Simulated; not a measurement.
Runs of the program on SnAs. The structure is cubic, space group Fm-3m (No. 225). The conventional cell has a = 5.681 Å, b = 5.681 Å, c = 5.681 Å, α = 90.00°, β = 90.00°, γ = 90.00°. Sn (site symmetry m-3m) has 6 As at 2.84 Å as nearest neighbours. As (site symmetry m-3m) is surrounded by 6 Sn at 2.84 Å.

```tsv
task	potentials or basis	k mesh	cutoff (eV)	smearing	basis error allowed	mesh quality	gap on the mesh (eV)	pressure (GPa)
density of states	all-electron PAW datasets made for the crystal	8 × 8 × 8	260	fermi-dirac 0.05 eV	-	not flagged	none	1.4
phonons	all-electron LAPW, scalar-relativistic	8 × 8 × 8	247	fermi-dirac 0.05 eV	0.001 eV/atom	not flagged	none	-
elastic constants	all-electron LAPW, scalar-relativistic	6 × 6 × 6	247	fermi-dirac 0.05 eV	0.001 eV/atom	coarse	none	1.1
single point	all-electron LAPW, scalar-relativistic	5 × 5 × 5	228	fermi-dirac 0.03 eV	0.001 eV/atom	coarse	none	(a)
```

Alike in all rows: level PBEsol; no spin polarisation; cell as given.

Q: Fill in the values left out.

A: (a) 1.0.

Caveats: some runs use coarse meshes; a metal's response needs a denser mesh (some runs); the k mesh is thin for a metal, which can move the energy by tens of meV per atom (some runs); the program warned that the printed levels may be off, so bands, gaps and densities of states are rough (some runs); elastic constants of metals need much finer meshes, so these are rough (some runs).

A k mesh can miss the band edges, and the runs leave out spin-orbit coupling on As, Sn.

A gap of «none» marks a metal or a gap under the smearing width.

The runs don't all hold the same shells in valence.

Time and hardware: 4 timed runs behind this took 1.8 to 23 s of wall time each, on one thread of Intel Xeon 6975P-C (Granite Rapids). Of these: PBEsol single point (2 atoms), 1.8 s; PBEsol elastic-constant run (2 atoms), 22 s; PBEsol phonon run, 23 s. Launch command: `dft run input.yaml --threads 1 --pin off --max-ram 3072MiB --backend cpu --events-out ev --progress --plain --runs-dir out`. Each time covers all that its run computed. The hosts were shared, and the program was a development build.
